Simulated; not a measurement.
# BaAlSiH: computed properties

Computed with DFT PBE, scalar-relativistic, plane waves, PAW.

Cutoff 420 eV; k points 6×6×6 on the computed 4-atom cell (Γ-centred); Gaussian smearing, width 0.02 eV; no spin polarisation.

The structure is relaxed at this level of theory with its symmetry kept. Whether it is the stable form of this composition wasn't checked.

Space group P3m1 (No. 156). a = 4.331 Å, b = 4.331 Å, c = 5.211 Å, α = 90.00°, β = 90.00°, γ = 120.00°
```
atom site symmetry x y z
  Ba    1a       3m.  0.0000  0.0000  0.0021
  Al    1c       3m.  0.6667  0.3333  0.4655
  Si    1b       3m.  0.3333  0.6667  0.5441
   H    1c       3m.  0.6667  0.3333  0.1311
```

```
Space group                                                                                                                                 : P3m1 (No. 156)
Volume per atom                                                                                                                             : 142.8 bohr³
Formation energy from the elements' standard states (uncorrected)                                                                           : -0.453 eV/atom
Kohn–Sham band gap                                                                                                                          : 0.72 eV, indirect from (-0.039, 0.018, -0.500) to (0.000, -0.458, -0.148)
Löwdin character of the top 1 eV of the valence band                                                                                        : Si 3p 67 %, Al 3p 11 %, unprojected 8 %
Electron masses at the edge by Cartesian direction of the standard setting (m_e; degenerate bands sorted by energy; no spin-orbit coupling) : x: 0.15; y: 0.51; z: 0.64
Hole masses at the edge by Cartesian direction of the standard setting (m_e; degenerate bands sorted by energy; no spin-orbit coupling)     : x: 0.31; y: 1.9; z: 1.0
Bulk modulus                                                                                                                                : 46 GPa
Its pressure derivative                                                                                                                     : 3.7
Electronic dielectric constant xx, yy, zz of the standard setting (independent particles)                                                   : 15.9, 15.9, 13.3
Bader charges (e)                                                                                                                           : Ba (1 in the cell) 1.23, Al (1 in the cell) 1.66, Si (1 in the cell) -2.11, H (1 in the cell) -0.78
```

Spin-orbit coupling is left out, which matters for the bands of heavy elements.

Run times: 16 of the runs behind this took 1.4 s to 2.2 min of wall time each (median 28 s), on one thread of Arm Neoverse V1 (where recorded). For example: PBE fixed-volume relaxation (7 runs), 25 to 31 s each; PBE cell relaxation, 44 s; PBE single point, 71 s. Launch command of the longest: `dft run input.yaml --threads 1 --pin off --max-ram 2560MiB --backend cpu --events-out ev --progress --plain --runs-dir out`. Each time covers all that its run computed. Some hosts were shared with other jobs. The program was a development build.
